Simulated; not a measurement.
# ScH2: straining the crystal, equal strain of all cell vectors

An exercise on one series of results from a longer session: the logs are not shown, and one member is left open.

Program: an electronic-structure code. Level of theory: DFT r2SCAN, scalar-relativistic, plane waves, PAW. These are calculated values, not measurements.

2 further runs of the same task are left out: 2 set aside as unsound or not needed.

## The starting structure

It takes space group Fm-3m (No. 225, cubic). Conventional cell: a = 4.763 Å, b = 4.763 Å, c = 4.763 Å, α = 90.00°, β = 90.00°, γ = 90.00°. Sc (site symmetry m-3m) has 8 H at 2.06 Å as nearest neighbours. H (site symmetry -43m) has 4 Sc at 2.06 Å as nearest neighbours.

As a file:

```
Sc H
1.0
     2.38172    2.38172    0.00000
    -2.38172    2.38172    0.00000
     0.00000    0.00000    4.76343
Sc H
2 4
Direct
  0.00000 0.00000 0.00000
  0.50000 0.50000 0.50000
  0.00000 0.50000 0.75000
  0.50000 0.00000 0.75000
  0.50000 0.00000 0.25000
  0.00000 0.50000 0.25000
```

The unstrained cell comes from an earlier run at this level (6 atoms, E(σ→0) -4349.4961 eV, gap none (metal)).

Set-up of the first run:

Contents of input.yaml:

```yaml
crystal:
  lattice:
    - [2.3459911083, 2.3459911083, 0.0]
    - [-2.3459911083, 2.3459911083, 0.0]
    - [0.0, 0.0, 4.6919822166]
  atoms:
    - { symbol: Sc, position: [0.0, 0.0, 0.0] }
    - { symbol: Sc, position: [0.5, 0.5, 0.5] }
    - { symbol: H, position: [0.0, 0.5, 0.75] }
    - { symbol: H, position: [0.5, 0.0, 0.75] }
    - { symbol: H, position: [0.5, 0.0, 0.25] }
    - { symbol: H, position: [0.0, 0.5, 0.25] }
basis:
  ecutwfc: 500
kpoints:
  mp_grid: { grid: [10, 10, 8] }
hamiltonian:
  xc: r2scan
scf:
  occupations: { method: gaussian, width: 0.1 }
output:
  forces: true
  stress: true
  eigenvalues: true
```

Steps of the session up to this table: The cell strained by -1.5 %; At +1.5 %; The cell strained by -3.0 %; Strain +3.0 %; The cell strained by -4.5 %; The cell strained by +4.5 %.

One table of the session follows, with a row left open; its other results are not shown here.

Lengths are those of the vectors of the cell that was run; stresses in GPa:

| strain (%) | ΔE (meV/atom) | a (Å) | b (Å) | c (Å) |
| --- | --- | --- | --- | --- |
| -4.5 | 58.6 | 3.217 | 3.217 | 4.549 |
| -3.0 | 24.9 | 3.267 | 3.267 | 4.621 |
| -1.5 | ? | ? | ? | ? |
| +0.0 | 0.0 | 3.368 | 3.368 | 4.763 |
| +1.5 | 5.6 | 3.419 | 3.419 | 4.835 |
| +3.0 | 21.3 | 3.469 | 3.469 | 4.906 |
| +4.5 | 45.8 | 3.520 | 3.520 | 4.978 |

**Question.** Estimate the row for strain (%) = -1.5.

Worked estimate for «ΔE (meV/atom)». A straight line through the neighbours (-3.0, 24.9) and (0.0, 0.0) gives 24.9 + (0.0 − 24.9) × (-1.5 + 3.0) / (0.0 + 3.0) = 12.5; a parabola fitted to 4 rows on both sides gives 5.9.

As computed: ΔE (meV/atom): 5.9; a (Å): 3.318; b (Å): 3.318; c (Å): 4.692. In «ΔE (meV/atom)» the line misses by +6.6 and the parabola by 0.0.

ΔE is over the unstrained cell. Stress in GPa, positive in compression, on the Cartesian axes of the input. 

Wall times: r2SCAN single point (7 runs, 6 atoms), 9.8 to 14 s each; r2SCAN cell relaxation (3 atoms), 22 s. They ran on one thread (processor not recorded). This isn't a like-for-like benchmark. The program was a development build.
